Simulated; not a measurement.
Input and command of a calculation (plane waves; scalar-relativistic PAW potentials unless the input names others):

```yaml
crystal:
  lattice:
    - [3.0405147762, 0.0, 0.0]
    - [-1.5202573881, 2.6331630368, 0.0]
    - [0.0, 0.0, 4.8895039503]
  atoms:
    - { symbol: Ti, position: [0.6666666667, 0.3333333333, 0.2642480263] }
    - { symbol: Ti, position: [0.3333333333, 0.6666666667, 0.7357519737] }
    - { symbol: O, position: [0.0, 0.0, 0.0] }
basis:
  ecutwfc: 420
  ecutrho_ratio: 1
kpoints:
  mp_grid: { grid: [18, 18, 10] }
hamiltonian:
  xc: pbe
scf:
  occupations: { method: gaussian, width: 0.1 }
  max_iter: 80
output:
  forces: true
  eigenvalues: true
  stress: true
```

```bash
dft run input.yaml --threads 1 --pin off --max-ram 2560MiB --backend cpu --events-out ev --progress --plain --runs-dir out
```

Abridged log:
```
Pseudopotentials: kind: paw
Pseudopotential: Ti, paw, valence charge 12, recommended cutoff 420 eV (normal)
Pseudopotential: O, paw, valence charge 6, recommended cutoff 420 eV (normal)
Functional definition: PBE
Crystal: 3 atoms, lattice volume = 39.146 Å³
Basis set: ecut = 420 eV, 761 PW (Γ), exchange–correlation on 32×32×60 points (8 copies of the dense FFT grid, shifted against one another)
Bands: 19, of which v1, the nominal top of the filled ones, is band 15 counted from 1 (14 counted from 0)
Symmetry: 12 space group operations
Space group: P-3m1 (ITA 164), of the structure as read, at distance tolerance 3.4e-5 Å
k-points: 330 of 3240
Initial density: superposition of atomic densities (neutral atoms: chi_scale 0, normalization atom), corrected by the library's trained network
Initial wavefunctions: pseudopotential atomic-orbital guess
Functional: x = pbe(κ = 0.804, μ = 0.21951497), c = pbe(β = 0.06672455)
SCF iter   1: F=—  HF=-5570.514241 eV  |F-HF|=—  |Δ(HF+E_count)|=         —  Δρ=9.90e-3  dr2=3.05e-2  ethr=1.77e-3  ⟨swp⟩=4.2  Hψ=23552  notcnv=0
SCF iter   2: F=—  HF=-5570.510588 eV  |F-HF|=—  |Δ(HF+E_count)|=   3.65e-3  Δρ=4.76e-3  dr2=1.02e-2  ethr=1.02e-4  ⟨swp⟩=2.0  Hψ=9414  notcnv=0
SCF iter   3: F=—  HF=-5570.510370 eV  |F-HF|=—  |Δ(HF+E_count)|=   2.18e-4  Δρ=1.68e-3  dr2=2.38e-3  ethr=3.39e-5  ⟨swp⟩=2.0  Hψ=8579  notcnv=0
SCF iter   4: F=—  HF=-5570.510009 eV  |F-HF|=—  |Δ(HF+E_count)|=   3.61e-4  Δρ=4.09e-4  dr2=1.47e-4  ethr=7.92e-6  ⟨swp⟩=2.1  Hψ=7619  notcnv=0
SCF iter   5: F=—  HF=-5570.509985 eV  |F-HF|=—  |Δ(HF+E_count)|=   2.41e-5  Δρ=1.22e-4  dr2=6.55e-6  ethr=4.90e-7  ⟨swp⟩=2.0  Hψ=8204  notcnv=0
SCF iter   6: F=—  HF=-5570.509745 eV  |F-HF|=—  |Δ(HF+E_count)|=   2.39e-4  Δρ=5.93e-5  dr2=1.15e-6  ethr=2.18e-8  ⟨swp⟩=2.0  Hψ=11278  notcnv=0
SCF iter   7: F=-5570.509746 eV  HF=-5570.509746 eV  |F-HF|=3.51e-8  |Δ(HF+E_count)|=   4.77e-7  Δρ=1.63e-5  dr2=9.05e-8  ethr=3.33e-10  ⟨swp⟩=3.1  Hψ=23499  notcnv=0
SCF 1 converged in 7 iterations: F = -5570.509746 eV  dr2 = 9.05e-8
SCF converged after 7 iterations
Free energy (F): -5570.509746 eV
Harris-Foulkes:  -5570.509746 eV  (|F-HF|=3.51e-8)
Internal energy: -5570.503898 eV  (E = F + TS)
E sigma→0 (E₀):  -5570.506822 eV
Entropy (-TS):   -0.005848 eV (-1.949 meV/atom)
Fermi energy:    14.197534 eV
--- Forces (eV/Å), atoms counted from 1 ---
  atom   1  Ti     0.00000000     0.00000000    -0.28126226
  atom   2  Ti     0.00000000     0.00000000     0.28126226
  atom   3  O      0.00000000     0.00000000     0.00000000
--- Stress (GPa, compression-positive) ---
        3.481894       0.000000       0.000000
        0.000000       3.481894       0.000000
        0.000000       0.000000       5.701605
  P = ⅓ Tr σ = 4.2218 GPa (42.218 kbar)
```

Task: What should be changed?

Result: The fault is a density cutoff too low for products of the waves, which reach up to 4 times the waves' cutoff (basis.ecutrho_ratio: not typed → 1, the first being the value of the sound run). Setting it back cures it. The log, from which this was withheld above, says: «Warning: basis.ecutrho_ratio = 1 (ecutrho = 420 eV) is below the records' recommended 1680 eV» «settings of this run that can trade accuracy for cost: basis.ecutrho_ratio < 4. Do not mix this run's numbers with those of runs without the same settings; the input reference describes each key» The run converged all the same, with an energy at zero smearing 290 meV/atom below the reference's, pressure 4.22 GPa, largest force 0.281 eV/Å, no gap on the mesh, so convergence alone doesn't show that an input is right. A reference run on usual settings, whose relaxation ended at this geometry, converged, and the end of its own relaxation has pressure -9.33 GPa, largest force 0.001 eV/Å, no gap on the mesh (its cell was held, or driven to that pressure on purpose).

It took 15 s on 1 thread of AMD EPYC 7R43 64-Core Processor (Zen 3) (shared host), peak memory 0.56 GiB.